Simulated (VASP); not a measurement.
# AlCu (Pm-3m) in VASP: further runs, part 3 of 6

VASP 6.6.1. The steps go on from the part before.

### Step 27. Equation of state, r2SCAN, 13.87 Å³/atom

The input, INCAR:

```
  ADDGRID = False
  ALGO = Normal
  EDIFF = 1E-6
  ENCUT = 460
  ISIF = 2
  ISMEAR = -1
  LASPH = True
  LCHARG = False
  LMIXTAU = True
  LREAL = False
  LWAVE = False
  METAGGA = R2SCAN
  NELM = 100
  PREC = Accurate
  SIGMA = 0.1
```

The input, KPOINTS:

```
k-points
0
Gamma
  10 10 10
```

The input, POSCAR:

```
AlCu
1.0
    3.0271892372      0.0000000000      0.0000000000
    0.0000000000      3.0271892372      0.0000000000
    0.0000000000      0.0000000000      3.0271892372
Cu Al
1 1
Direct
    0.5000000000      0.5000000000      0.5000000000
    0.0000000000      0.0000000000      0.0000000000
```

Potentials or basis: VASP PAW PBE potentials, release 64 (Cu, Al).

Run with:

```console
$ cat potpaw_PBE.64/Cu/POTCAR potpaw_PBE.64/Al/POTCAR > POTCAR
$ mpirun -np 1 vasp_std > vasp.out
```

Run time: 34 s. Hardware: 1 thread of Intel Xeon 6975P-C (Granite Rapids), shared host; peak memory 0.13 GiB.

These settings aren't checked as converged: the numbers below hold their error.

What came out:

- Free energy: -17.8453 eV
- Pressure: -7.9 GPa
- Band gap on the k mesh: none (metal or under the smearing width)

Caveat: the PAW data sets were made with another functional, which shifts forces and pressure a little.

### Step 28. Equation of state, r2SCAN, 13.06 Å³/atom

Edit INCAR of step 27 so:

```diff
@@ -3,3 +3,3 @@
   EDIFF = 1E-6
-  ENCUT = 460
+  ENCUT = 340
   ISIF = 2
```

The input, KPOINTS:

```
k-points
0
Gamma
  12 12 12
```

The input, POSCAR:

```
AlCu
1.0
    2.9672290611      0.0000000000      0.0000000000
    0.0000000000      2.9672290611      0.0000000000
    0.0000000000      0.0000000000      2.9672290611
Cu Al
1 1
Direct
    0.5000000000      0.5000000000      0.5000000000
    0.0000000000      0.0000000000      0.0000000000
```

Run with:

```console
$ cat potpaw_PBE.64/Cu/POTCAR potpaw_PBE.64/Al/POTCAR > POTCAR
$ mpirun -np 1 vasp_std > vasp.out
```

Run time: 30 s. Hardware: 1 thread of Intel Xeon 6975P-C (Granite Rapids), shared host; peak memory 0.11 GiB.

These settings aren't checked as converged: the numbers below hold their error.

What came out:

* Free energy: -17.9186 eV
* Pressure: -1.7 GPa
* Band gap on the k mesh: none (metal or under the smearing width)

Caveat: the cutoff is under 1.25 times the usual one of these potentials, so pressure, stress and relaxed cells hold a basis-set (Pulay) error; the PAW data sets were made with another functional, which shifts forces and pressure a little.

### Step 29. Equation of state, r2SCAN, 13.87 Å³/atom

INCAR is that of step 28.

KPOINTS is that of step 28.

The input, POSCAR:

```
AlCu
1.0
    3.0271892372      0.0000000000      0.0000000000
    0.0000000000      3.0271892372      0.0000000000
    0.0000000000      0.0000000000      3.0271892372
Cu Al
1 1
Direct
    0.5000000000      0.5000000000      0.5000000000
    0.0000000000      0.0000000000      0.0000000000
```

Run with:

```console
$ cat potpaw_PBE.64/Cu/POTCAR potpaw_PBE.64/Al/POTCAR > POTCAR
$ mpirun -np 1 vasp_std > vasp.out
```

It took 26 s on 1 thread of Intel Xeon 6975P-C (Granite Rapids), shared host; peak memory 0.12 GiB.

These settings aren't checked as converged: the numbers below hold their error.

Results:

```yaml
Free_energy: -17.8691 eV
Pressure: -7.8 GPa
Band_gap_on_the_k_mesh: none (metal or under the smearing width)
```

Caveat: the cutoff is under 1.25 times the usual one of these potentials, so pressure, stress and relaxed cells hold a basis-set (Pulay) error; the PAW data sets were made with another functional, which shifts forces and pressure a little.

### Step 30. Equation of state, r2SCAN, 13.06 Å³/atom

Edit INCAR of step 29 so:

```diff
@@ -3,3 +3,3 @@
   EDIFF = 1E-6
-  ENCUT = 340
+  ENCUT = 520
   ISIF = 2
```

The input, KPOINTS:

```
k-points
0
Gamma
  10 10 10
```

The input, POSCAR:

```
AlCu
1.0
    2.9672290611      0.0000000000      0.0000000000
    0.0000000000      2.9672290611      0.0000000000
    0.0000000000      0.0000000000      2.9672290611
Cu Al
1 1
Direct
    0.5000000000      0.5000000000      0.5000000000
    0.0000000000      0.0000000000      0.0000000000
```

Potentials or basis: VASP PAW PBE potentials, release 64 (Cu, Al).

Run with:

```console
$ cat potpaw_PBE.64/Cu/POTCAR potpaw_PBE.64/Al/POTCAR > POTCAR
$ mpirun -np 1 vasp_std > vasp.out
```

Run time: 27 s. Hardware: 1 thread of Intel Xeon 6975P-C (Granite Rapids), shared host; peak memory 0.14 GiB.

These settings aren't checked as converged: the numbers below hold their error.

What came out:

```
Free energy            : -17.8905 eV
Pressure               : -0.9 GPa
Band gap on the k mesh : none (metal or under the smearing width)
```

Caveat: the PAW data sets were made with another functional, which shifts forces and pressure a little.

### Step 31. Equation of state, r2SCAN, 13.87 Å³/atom

INCAR is that of step 30.

KPOINTS is that of step 30.

The input, POSCAR:

```
AlCu
1.0
    3.0271892372      0.0000000000      0.0000000000
    0.0000000000      3.0271892372      0.0000000000
    0.0000000000      0.0000000000      3.0271892372
Cu Al
1 1
Direct
    0.5000000000      0.5000000000      0.5000000000
    0.0000000000      0.0000000000      0.0000000000
```

Run with:

```console
$ cat potpaw_PBE.64/Cu/POTCAR potpaw_PBE.64/Al/POTCAR > POTCAR
$ mpirun -np 1 vasp_std > vasp.out
```

Run time: 26 s. Hardware: 1 thread of Intel Xeon 6975P-C (Granite Rapids), shared host; peak memory 0.14 GiB.

The run converged, but some of its settings lie outside the range that counts as converged, so its numbers aren't taken as properties of the crystal.

Results:

```
Free energy            : -17.8455 eV
Pressure               : -7.4 GPa
Band gap on the k mesh : none (metal or under the smearing width)
```

Caveat: the PAW data sets were made with another functional, which shifts forces and pressure a little.

### Step 32. Equation of state, r2SCAN, 13.06 Å³/atom

Edit INCAR of step 31 so:

```diff
@@ -3,3 +3,3 @@
   EDIFF = 1E-6
-  ENCUT = 520
+  ENCUT = 220
   ISIF = 2
```

The input, KPOINTS:

```
k-points
0
Gamma
  16 16 16
```

The input, POSCAR:

```
AlCu
1.0
    2.9672290611      0.0000000000      0.0000000000
    0.0000000000      2.9672290611      0.0000000000
    0.0000000000      0.0000000000      2.9672290611
Cu Al
1 1
Direct
    0.5000000000      0.5000000000      0.5000000000
    0.0000000000      0.0000000000      0.0000000000
```

Run with:

```console
$ cat potpaw_PBE.64/Cu/POTCAR potpaw_PBE.64/Al/POTCAR > POTCAR
$ mpirun -np 1 vasp_std > vasp.out
```

Wall time 18 s (1 thread of Intel Xeon 6975P-C (Granite Rapids), shared host); peak memory 0.12 GiB.

The run converged, but a check on its numbers failed (symmetry, net force, bounds or a known fault of this set-up), so they aren't taken as properties of the crystal.

Caveat: the cutoff lies under the usual one of these potentials, so the numbers hold a large basis-set error; the cell as given lies far from equilibrium; the potentials were made for another functional, which shifts forces and pressure.

### Step 33. Equation of state, r2SCAN, 13.87 Å³/atom

INCAR is that of step 32.

KPOINTS is that of step 32.

The input, POSCAR:

```
AlCu
1.0
    3.0271892372      0.0000000000      0.0000000000
    0.0000000000      3.0271892372      0.0000000000
    0.0000000000      0.0000000000      3.0271892372
Cu Al
1 1
Direct
    0.5000000000      0.5000000000      0.5000000000
    0.0000000000      0.0000000000      0.0000000000
```

Potentials or basis: VASP PAW PBE potentials, release 64 (Cu, Al).

Run with:

```console
$ cat potpaw_PBE.64/Cu/POTCAR potpaw_PBE.64/Al/POTCAR > POTCAR
$ mpirun -np 1 vasp_std > vasp.out
```

Run time: 30 s. Hardware: 1 thread of Intel Xeon 6975P-C (Granite Rapids), shared host; peak memory 0.11 GiB.

The run converged, but a check on its numbers failed (symmetry, net force, bounds or a known fault of this set-up), so they aren't taken as properties of the crystal.

Caveat: the cutoff lies under the usual one of these potentials, so the numbers hold a large basis-set error; the cell as given lies far from equilibrium; the potentials were made for another functional, which shifts forces and pressure.

### Step 34. Equation of state, r2SCAN, 13.06 Å³/atom

Edit INCAR of step 33 so:

```diff
@@ -3,3 +3,3 @@
   EDIFF = 1E-6
-  ENCUT = 220
+  ENCUT = 400
   ISIF = 2
```

The input, KPOINTS:

```
k-points
0
Gamma
  12 12 12
```

The input, POSCAR:

```
AlCu
1.0
    2.9672290611      0.0000000000      0.0000000000
    0.0000000000      2.9672290611      0.0000000000
    0.0000000000      0.0000000000      2.9672290611
Cu Al
1 1
Direct
    0.5000000000      0.5000000000      0.5000000000
    0.0000000000      0.0000000000      0.0000000000
```

Run with:

```console
$ cat potpaw_PBE.64/Cu/POTCAR potpaw_PBE.64/Al/POTCAR > POTCAR
$ mpirun -np 1 vasp_std > vasp.out
```

It took 42 s on 1 thread of Intel Xeon 6975P-C (Granite Rapids), shared host; peak memory 0.13 GiB.

The run converged, but some of its settings lie outside the range that counts as converged, so its numbers aren't taken as properties of the crystal.

What came out:

- Free energy: -17.9164 eV
- Pressure: -1.8 GPa
- Band gap on the k mesh: none (metal or under the smearing width)

Caveat: the PAW data sets were made with another functional, which shifts forces and pressure a little.

### Step 35. Equation of state, r2SCAN, 13.87 Å³/atom

INCAR is that of step 34.

KPOINTS is that of step 34.

The input, POSCAR:

```
AlCu
1.0
    3.0271892372      0.0000000000      0.0000000000
    0.0000000000      3.0271892372      0.0000000000
    0.0000000000      0.0000000000      3.0271892372
Cu Al
1 1
Direct
    0.5000000000      0.5000000000      0.5000000000
    0.0000000000      0.0000000000      0.0000000000
```

Run with:

```console
$ cat potpaw_PBE.64/Cu/POTCAR potpaw_PBE.64/Al/POTCAR > POTCAR
$ mpirun -np 1 vasp_std > vasp.out
```

Wall time 34 s (1 thread of Intel Xeon 6975P-C (Granite Rapids), shared host); peak memory 0.13 GiB.

These settings aren't checked as converged: the numbers below hold their error.

Results:

```
Free energy            : -17.8671 eV
Pressure               : -8.2 GPa
Band gap on the k mesh : none (metal or under the smearing width)
```

Caveat: the PAW data sets were made with another functional, which shifts forces and pressure a little.

### Step 36. Equation of state, r2SCAN, 13.06 Å³/atom

Edit INCAR of step 35 so:

```diff
@@ -3,3 +3,3 @@
   EDIFF = 1E-6
-  ENCUT = 400
+  ENCUT = 650
   ISIF = 2
```

The input, KPOINTS:

```
k-points
0
Gamma
  10 10 10
```

The input, POSCAR:

```
AlCu
1.0
    2.9672290611      0.0000000000      0.0000000000
    0.0000000000      2.9672290611      0.0000000000
    0.0000000000      0.0000000000      2.9672290611
Cu Al
1 1
Direct
    0.5000000000      0.5000000000      0.5000000000
    0.0000000000      0.0000000000      0.0000000000
```

Potentials or basis: VASP PAW PBE potentials, release 64 (Cu, Al).

Run with:

```console
$ cat potpaw_PBE.64/Cu/POTCAR potpaw_PBE.64/Al/POTCAR > POTCAR
$ mpirun -np 1 vasp_std > vasp.out
```

Wall time 62 s (1 thread of Intel Xeon 6975P-C (Granite Rapids), shared host); peak memory 0.17 GiB.

These settings aren't checked as converged: the numbers below hold their error.

Results:

- Free energy: -17.8904 eV
- Pressure: -0.9 GPa
- Band gap on the k mesh: none (metal or under the smearing width)

Caveat: the PAW data sets were made with another functional, which shifts forces and pressure a little.

### Step 37. Equation of state, r2SCAN, 13.87 Å³/atom

INCAR is that of step 36.

KPOINTS is that of step 36.

The input, POSCAR:

```
AlCu
1.0
    3.0271892372      0.0000000000      0.0000000000
    0.0000000000      3.0271892372      0.0000000000
    0.0000000000      0.0000000000      3.0271892372
Cu Al
1 1
Direct
    0.5000000000      0.5000000000      0.5000000000
    0.0000000000      0.0000000000      0.0000000000
```

Run with:

```console
$ cat potpaw_PBE.64/Cu/POTCAR potpaw_PBE.64/Al/POTCAR > POTCAR
$ mpirun -np 1 vasp_std > vasp.out
```

Run time: 55 s. Hardware: 1 thread of Intel Xeon 6975P-C (Granite Rapids), shared host; peak memory 0.17 GiB.

These settings aren't checked as converged: the numbers below hold their error.

Results:

- Free energy: -17.8458 eV
- Pressure: -7.4 GPa
- Band gap on the k mesh: none (metal or under the smearing width)

Caveat: the PAW data sets were made with another functional, which shifts forces and pressure a little.

### Step 38. Equation of state, r2SCAN, 13.06 Å³/atom

Edit INCAR of step 37 so:

```diff
@@ -3,3 +3,3 @@
   EDIFF = 1E-6
-  ENCUT = 650
+  ENCUT = 460
   ISIF = 2
```

The input, KPOINTS:

```
k-points
0
Gamma
  12 12 12
```

The input, POSCAR:

```
AlCu
1.0
    2.9672290611      0.0000000000      0.0000000000
    0.0000000000      2.9672290611      0.0000000000
    0.0000000000      0.0000000000      2.9672290611
Cu Al
1 1
Direct
    0.5000000000      0.5000000000      0.5000000000
    0.0000000000      0.0000000000      0.0000000000
```

Run with:

```console
$ cat potpaw_PBE.64/Cu/POTCAR potpaw_PBE.64/Al/POTCAR > POTCAR
$ mpirun -np 1 vasp_std > vasp.out
```

It took 31 s on 1 thread of Intel Xeon 6975P-C (Granite Rapids), shared host; peak memory 0.14 GiB.

The run converged, but some of its settings lie outside the range that counts as converged, so its numbers aren't taken as properties of the crystal.

Results:

| Property | Result |
| --- | --- |
| Free energy | -17.9158 eV |
| Pressure | -1.5 GPa |
| Band gap on the k mesh | none (metal or under the smearing width) |

Caveat: the PAW data sets were made with another functional, which shifts forces and pressure a little.

### Step 39. Equation of state, r2SCAN, 13.87 Å³/atom

INCAR is that of step 38.

KPOINTS is that of step 38.

The input, POSCAR:

```
AlCu
1.0
    3.0271892372      0.0000000000      0.0000000000
    0.0000000000      3.0271892372      0.0000000000
    0.0000000000      0.0000000000      3.0271892372
Cu Al
1 1
Direct
    0.5000000000      0.5000000000      0.5000000000
    0.0000000000      0.0000000000      0.0000000000
```

Potentials or basis: VASP PAW PBE potentials, release 64 (Cu, Al).

Run with:

```console
$ cat potpaw_PBE.64/Cu/POTCAR potpaw_PBE.64/Al/POTCAR > POTCAR
$ mpirun -np 1 vasp_std > vasp.out
```

Run time: 36 s. Hardware: 1 thread of Intel Xeon 6975P-C (Granite Rapids), shared host; peak memory 0.15 GiB.

The run converged, but some of its settings lie outside the range that counts as converged, so its numbers aren't taken as properties of the crystal.

Results:

```
Free energy            : -17.8671 eV
Pressure               : -8.0 GPa
Band gap on the k mesh : none (metal or under the smearing width)
```

Caveat: the PAW data sets were made with another functional, which shifts forces and pressure a little.

### Step 40. Equation of state, r2SCAN, 13.06 Å³/atom

Edit INCAR of step 39 so:

```diff
@@ -14,2 +14,2 @@
   PREC = Accurate
-  SIGMA = 0.1
+  SIGMA = 0.4
```

KPOINTS is that of step 39.

The input, POSCAR:

```
AlCu
1.0
    2.9672290611      0.0000000000      0.0000000000
    0.0000000000      2.9672290611      0.0000000000
    0.0000000000      0.0000000000      2.9672290611
Cu Al
1 1
Direct
    0.5000000000      0.5000000000      0.5000000000
    0.0000000000      0.0000000000      0.0000000000
```

Run with:

```console
$ cat potpaw_PBE.64/Cu/POTCAR potpaw_PBE.64/Al/POTCAR > POTCAR
$ mpirun -np 1 vasp_std > vasp.out
```

Wall time 36 s (1 thread of Intel Xeon 6975P-C (Granite Rapids), shared host); peak memory 0.14 GiB.

The run converged, but some of its settings lie outside the range that counts as converged, so its numbers aren't taken as properties of the crystal.

Results:

- Free energy: -18.0500 eV
- Pressure: -0.5 GPa
- Band gap on the k mesh: none (metal or under the smearing width)

Caveat: the PAW data sets were made with another functional, which shifts forces and pressure a little.

### Step 41. Equation of state, r2SCAN, 13.87 Å³/atom

INCAR is that of step 40.

KPOINTS is that of step 40.

The input, POSCAR:

```
AlCu
1.0
    3.0271892372      0.0000000000      0.0000000000
    0.0000000000      3.0271892372      0.0000000000
    0.0000000000      0.0000000000      3.0271892372
Cu Al
1 1
Direct
    0.5000000000      0.5000000000      0.5000000000
    0.0000000000      0.0000000000      0.0000000000
```

Run with:

```console
$ cat potpaw_PBE.64/Cu/POTCAR potpaw_PBE.64/Al/POTCAR > POTCAR
$ mpirun -np 1 vasp_std > vasp.out
```

Run time: 37 s. Hardware: 1 thread of Intel Xeon 6975P-C (Granite Rapids), shared host; peak memory 0.15 GiB.

The run converged, but some of its settings lie outside the range that counts as converged, so its numbers aren't taken as properties of the crystal.

What came out:

```
Free energy            : -18.0114 eV
Pressure               : -7.3 GPa
Band gap on the k mesh : none (metal or under the smearing width)
```

Caveat: the PAW data sets were made with another functional, which shifts forces and pressure a little.

### Step 42. Equation of state, r2SCAN, 13.06 Å³/atom

Edit INCAR of step 41 so:

```diff
@@ -14,2 +14,2 @@
   PREC = Accurate
-  SIGMA = 0.4
+  SIGMA = 0.2
```

KPOINTS is that of step 41.

The input, POSCAR:

```
AlCu
1.0
    2.9672290611      0.0000000000      0.0000000000
    0.0000000000      2.9672290611      0.0000000000
    0.0000000000      0.0000000000      2.9672290611
Cu Al
1 1
Direct
    0.5000000000      0.5000000000      0.5000000000
    0.0000000000      0.0000000000      0.0000000000
```

Potentials or basis: VASP PAW PBE potentials, release 64 (Cu, Al).

Run with:

```console
$ cat potpaw_PBE.64/Cu/POTCAR potpaw_PBE.64/Al/POTCAR > POTCAR
$ mpirun -np 1 vasp_std > vasp.out
```

It took 39 s on 1 thread of Intel Xeon 6975P-C (Granite Rapids), shared host; peak memory 0.15 GiB.

The run converged, but some of its settings lie outside the range that counts as converged, so its numbers aren't taken as properties of the crystal.

What came out:

- Free energy: -17.9418 eV
- Pressure: -1.2 GPa
- Band gap on the k mesh: none (metal or under the smearing width)

Caveat: the PAW data sets were made with another functional, which shifts forces and pressure a little.

### Step 43. Equation of state, r2SCAN, 13.87 Å³/atom

INCAR is that of step 42.

KPOINTS is that of step 42.

The input, POSCAR:

```
AlCu
1.0
    3.0271892372      0.0000000000      0.0000000000
    0.0000000000      3.0271892372      0.0000000000
    0.0000000000      0.0000000000      3.0271892372
Cu Al
1 1
Direct
    0.5000000000      0.5000000000      0.5000000000
    0.0000000000      0.0000000000      0.0000000000
```

Run with:

```console
$ cat potpaw_PBE.64/Cu/POTCAR potpaw_PBE.64/Al/POTCAR > POTCAR
$ mpirun -np 1 vasp_std > vasp.out
```

It took 47 s on 1 thread of Intel Xeon 6975P-C (Granite Rapids), shared host; peak memory 0.14 GiB.

The run converged, but some of its settings lie outside the range that counts as converged, so its numbers aren't taken as properties of the crystal.

What came out:

| Quantity | Value |
| --- | --- |
| Free energy | -17.8953 eV |
| Pressure | -8.0 GPa |
| Band gap on the k mesh | none (metal or under the smearing width) |

Caveat: the PAW data sets were made with another functional, which shifts forces and pressure a little.

### Step 44. Equation of state, r2SCAN, 13.06 Å³/atom

Edit INCAR of step 43 so:

```diff
@@ -14,2 +14,2 @@
   PREC = Accurate
-  SIGMA = 0.2
+  SIGMA = 0.05
```

KPOINTS is that of step 43.

The input, POSCAR:

```
AlCu
1.0
    2.9672290611      0.0000000000      0.0000000000
    0.0000000000      2.9672290611      0.0000000000
    0.0000000000      0.0000000000      2.9672290611
Cu Al
1 1
Direct
    0.5000000000      0.5000000000      0.5000000000
    0.0000000000      0.0000000000      0.0000000000
```

Run with:

```console
$ cat potpaw_PBE.64/Cu/POTCAR potpaw_PBE.64/Al/POTCAR > POTCAR
$ mpirun -np 1 vasp_std > vasp.out
```

Run time: 43 s. Hardware: 1 thread of Intel Xeon 6975P-C (Granite Rapids), shared host; peak memory 0.14 GiB.

These settings aren't checked as converged: the numbers below hold their error.

What came out:

```yaml
Free_energy: -17.9094 eV
Pressure: -1.6 GPa
Band_gap_on_the_k_mesh: none (metal or under the smearing width)
```

Caveat: the PAW data sets were made with another functional, which shifts forces and pressure a little.

### Step 45. Equation of state, r2SCAN, 13.87 Å³/atom

INCAR is that of step 44.

KPOINTS is that of step 44.

The input, POSCAR:

```
AlCu
1.0
    3.0271892372      0.0000000000      0.0000000000
    0.0000000000      3.0271892372      0.0000000000
    0.0000000000      0.0000000000      3.0271892372
Cu Al
1 1
Direct
    0.5000000000      0.5000000000      0.5000000000
    0.0000000000      0.0000000000      0.0000000000
```

Potentials or basis: VASP PAW PBE potentials, release 64 (Cu, Al).

Run with:

```console
$ cat potpaw_PBE.64/Cu/POTCAR potpaw_PBE.64/Al/POTCAR > POTCAR
$ mpirun -np 1 vasp_std > vasp.out
```

It took 46 s on 1 thread of Intel Xeon 6975P-C (Granite Rapids), shared host; peak memory 0.14 GiB.

These settings aren't checked as converged: the numbers below hold their error.

What came out:

| Quantity | Value |
| --- | --- |
| Free energy | -17.8601 eV |
| Pressure | -8.1 GPa |
| Band gap on the k mesh | none (metal or under the smearing width) |

Caveat: the PAW data sets were made with another functional, which shifts forces and pressure a little.

(Part 3 of 6 ends here.)
